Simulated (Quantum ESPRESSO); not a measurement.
## SrC2 under changes of volume

One of the cells (19.089 Å³/atom); the others are scaled copies at fixed shape and fractional positions:

```
Sr C
1.0
    -2.05715    2.05715    3.38300
     2.05715   -2.05715    3.38300
     2.05715    2.05715   -3.38300
Sr C
1 2
Direct
  0.00000 0.00000 0.00000
  0.58800 0.58800 0.00000
  0.41200 0.41200 0.00000
```

- Program: Quantum ESPRESSO 7.5
- Functional: PBEsol
- Potentials or basis: GBRV 1.5 PBEsol
- Cutoff: 612 eV
- Density cutoff: 4898 eV
- k mesh: 9 × 9 × 9
- Occupations: fermi-dirac, width 0.05 eV
- Spin: no spin polarisation

```csv
volume (Å³/atom),energy over the lowest point (meV/atom),pressure (GPa),gap on the mesh (eV),largest force (eV/Å)
17.943,?,?,?,?
18.325,57.83,9.7,1.78,8.980
18.707,37.16,7.5,1.81,8.032
19.089,21.46,5.5,1.84,7.139
19.470,10.30,3.7,1.87,6.296
19.852,3.27,2.1,1.90,5.500
20.234,0.00,0.5,1.92,4.749
```

Task: What does the run at 17.943 Å³/atom give?

Result: Energy over the lowest point 83.98 meV/atom; pressure 12.1 GPa; gap on the mesh 1.74 eV; largest force 9.985 eV/Å.

Worked out: A Birch-Murnaghan fit of order 3 (a polynomial in V^(-2/3)) to the other rows has its minimum at 20.40 Å³/atom, just outside them, with B0 = V·E''(V) = 74 GPa and B' = 3.8 at fixed shape and positions, which overstates the stiffness. It gives 83.95 meV/atom at 17.943 Å³/atom, against the run's 83.98, and -dE/dV = 12.2 GPa, against 12.1. A straight line through the other rows of the gap, of slope 1.44 eV per unit of ln V, extrapolates to 1.75 eV, against the run's 1.74.

Energies are extrapolated to zero smearing.

Caveats: an odd mesh through Γ misses points on the zone boundary, where band edges often lie; forces of over 1 eV/Å show positions far from the minimum, so gaps and moduli don't describe the material at rest. Spin-orbit coupling on Sr is left out.

Run times: 7 timed runs behind this (PBEsol single point; inputs of 3 atoms) needed 23 to 30 s of wall time each (median 25 s), on 2 MPI ranks of Intel Xeon Platinum 8259CL (Skylake/Cascade Lake). Launch command: `OMP_NUM_THREADS=1 mpirun -n 2 pw.x -nk 2 -in pw.in > pw.out`. The hosts were shared with other jobs.
